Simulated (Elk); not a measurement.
An Elk run on LaZn with settings drawn from a wide range, so not all are converged; totals and levels move with the basis, and no second program has checked them. These are results of Elk 11.2.3 with local patches, DFT, LDA (Perdew-Zunger), all-electron APW+lo, Dirac cores, scalar-relativistic bands with second-variational spin-orbit coupling, not measurements. Elk's input is in atomic units.

Command: `OMP_NUM_THREADS=1 elk`

```
tasks
  0
  110
  115

xctype
  2

rgkmax
  7.5

gmaxvr
  18

lmaxapw
  7

lmaxo
  6

lmaxi
  3

nrmtscf
  1.5

nempty
  4

epspot
  1e-06

epsengy
  1e-05

maxscl
  60

swidth
  0.004

stype
  1

lradstp
  4

mixtype
  3

hmaxvr
  6

tforce
  .true.

spinorb
  .true.

sppath
  './'

avec
  7.19164017180 0.00000000000 0.00000000000
  0.00000000000 7.19164017180 0.00000000000
  0.00000000000 0.00000000000 7.19164017180

atoms
  2
  'La.in'
  1
  0.000000000000 0.000000000000 0.000000000000   0.000 0.000 0.000
  'Zn.in'
  1
  0.500000000000 0.500000000000 0.500000000000   0.000 0.000 0.000

ngridk
  9 9 9
```

Muffin-tin radii in the species files: Zn 2.28, La 2.66 bohr.

The cell is the one relaxed in the Materials Project (mp-2615), not relaxed further here; entries there can be hypothetical. The listed cell was then made from it by scaling, straining or moving an atom.

Problem. What does the run give?

Solution. It refused before any iteration.
```
Error(init0): requested spin-polarised run with spin-unpolarised
 exchange-correlation functional
```

Timing: the Elk run behind this (2 atoms in its input) lasted 0.02 s of wall time on one thread (processor not recorded).
